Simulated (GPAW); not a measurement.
Wanted: an ASE script for a GPAW 26.7.0 run.

```yaml
Task: equation of state
Functional: AM05
Potentials_or_basis: PAW data sets generated in the run's folder for this functional
Cutoff: 600 eV
Basis: pw
k_mesh: 8 × 8 × 8
Occupations: fermi-dirac, width 0.05 eV
Spin: no spin polarisation
Maxiter: 150
Eos_scales: "[0.94, 0.96, 0.98, 1.0, 1.02, 1.04, 1.06]"
```

The structure of AlP lies in POSCAR:

```
AlP
1.0
    0.0000000000      2.7255000000      2.7255000000
    2.7255000000      0.0000000000      2.7255000000
    2.7255000000      2.7255000000      0.0000000000
P Al
1 1
Direct
    0.7500000000      0.7500000000      0.7500000000
    0.0000000000      0.0000000000      0.0000000000
```

One way to write it, as run:

run.py

```python
from ase.eos import EquationOfState
from ase.io import Trajectory, read
from ase.units import GPa
from gpaw import GPAW, PW, setup_paths

setup_paths.insert(0, '.')

atoms = read('POSCAR')

traj = Trajectory('eos.traj', 'w')
volumes, energies = [], []
for x in [0.94, 0.96, 0.98, 1.0, 1.02, 1.04, 1.06]:
    a = atoms.copy()
    a.set_cell(atoms.cell * x**(1 / 3), scale_atoms=True)
    calc = GPAW(mode=PW(600),
                xc='AM05',
                kpts={'size': (8, 8, 8), 'gamma': True},
                occupations={'name': 'fermi-dirac', 'width': 0.05},
                nbands=11,
                convergence={'density': 1e-05, 'energy': 1e-05},
                maxiter=150,
                txt=f'eos-{x:.2f}.txt')
    a.calc = calc
    energies.append(a.get_potential_energy(force_consistent=True))
    volumes.append(a.get_volume())
    p = -a.get_stress()[:3].mean() / GPa
    calc.write(f'eos-{x:.2f}.gpw')
    traj.write(a)
    print(f'{x:.2f} {volumes[-1]:10.4f} A^3 {energies[-1]:14.6f} eV {p:9.3f} GPa', flush=True)

v0, e0, B = EquationOfState(volumes, energies, eos='birchmurnaghan').fit()
print(f'V0 = {v0:.4f} A^3, E0 = {e0:.6f} eV, B0 = {B / GPa:.2f} GPa')
```

Potentials or basis: PAW data sets generated in the run's folder for this functional, pw.

Command:

```sh
$ gpaw-setup -f AM05 Al P
$ OMP_NUM_THREADS=1 python run.py
```

Results of the run:

```
Equilibrium volume                      : 20.57 Å³/atom
Bulk modulus                            : 85 GPa
Pressure derivative of the bulk modulus : 4.1
```

Wall time 47 s on 1 thread of Intel(R) Xeon(R) Platinum 8488C (Sapphire Rapids) (shared host), peak memory 0.19 GiB.
